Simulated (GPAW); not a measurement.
Crystal: MgS.

```
CELL_PARAMETERS angstrom
4.03462 0.00000 0.00000
-2.01731 3.49409 0.00000
0.00000 0.00000 6.43229
ATOMIC_POSITIONS crystal
S 0.66667 0.33333 0.87924
S 0.33333 0.66667 0.37924
Mg 0.33333 0.66667 0.99575
Mg 0.66667 0.33333 0.49575
```

The cell comes from a database or a generator and needn't be the stable form of this composition.

- Program: GPAW 26.7.0
- Task: relaxation of cell and atoms
- Functional: LDA
- Potentials or basis: the program's PAW data sets (release 1.2.1) made for this functional
- Cutoff: 800 eV
- Basis: pw
- k mesh: 6 × 6 × 3
- Occupations: fermi-dirac, width 0.05 eV
- Spin: no spin polarisation

At the start: pressure -2.1 GPa; volume 22.67 Å³/atom.

Q: How do energy, volume and symmetry change on relaxing?

A: Over 5 steps the energy falls by 5.3 meV/atom and the volume is 21.90 Å³/atom (-3.4 %); space group P6_3mc (No. 186, to 0.05 Å).

The path:
```csv
step,energy change (eV),largest force (eV/Å),pressure (GPa),volume (Å³)
1,0.0000,0.0519,-2.08,90.68
2,-0.0036,0.0439,-1.91,90.39
3,-0.0210,0.0447,0.02,87.44
4,-0.0212,0.0326,-0.06,87.55
5,-0.0214,0.0135,-0.09,87.58
```

Final structure:
```yaml
crystal:
  lattice:
    - [3.98849, 0.00000, 0.00000]
    - [-1.99424, 3.45413, 0.00000]
    - [0.00000, 0.00000, 6.35741]
  atoms:
    - { symbol: S, position: [0.66667, 0.33333, 0.87836] }
    - { symbol: S, position: [0.33333, 0.66667, 0.37836] }
    - { symbol: Mg, position: [0.33333, 0.66667, 0.99664] }
    - { symbol: Mg, position: [0.66667, 0.33333, 0.49664] }
```

Caveat: the real-space grid changes only in steps as the cell moves.

Run time: the LDA cell relaxation behind this (4 atoms in its input) needed 2.8 min of wall time on one thread of Arm Neoverse V1. The host was shared with other jobs.
